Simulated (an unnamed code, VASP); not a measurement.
# AlAs in VASP and in the unnamed code

```xyz
2
Lattice="0.0000 2.6485 2.6485 2.6485 0.0000 2.6485 2.6485 2.6485 0.0000" Properties=species:S:1:pos:R:3 pbc="T T T"
Al    2.6485    2.6485    2.6485
As    0.0000    0.0000    0.0000
```

Measurements of this composition are mostly on another form, of space group No. 216.

Alike in both runs: task single point; functional PBEsol; dispersion D4; k mesh 6 × 6 × 6; occupations fermi-dirac, width 0.05 eV; non-collinear spin, spin-orbit coupling.

```csv
,VASP,unnamed code
version,VASP 6.6.1,unnamed code
potentials or method,"VASP PAW PBE potentials, release 64 (Al, As)","plane waves, PAW"
plane-wave cutoff (eV),520,420
valence electrons in the cell,8,18
```

|  | VASP | unnamed code | unnamed code less VASP |
| --- | --- | --- | --- |
| gap on the k mesh at the Fermi level (eV) | none | none | - |
| net moment per atom (μB) | 0.00 | 0.00 | 0.000 |
| dispersion energy (meV/atom) | -232.4 | -232.6 | -0.15 |

A gap of «none» marks a metal or a gap that the smearing closes. The two sets of potentials don't hold the same shells in valence.
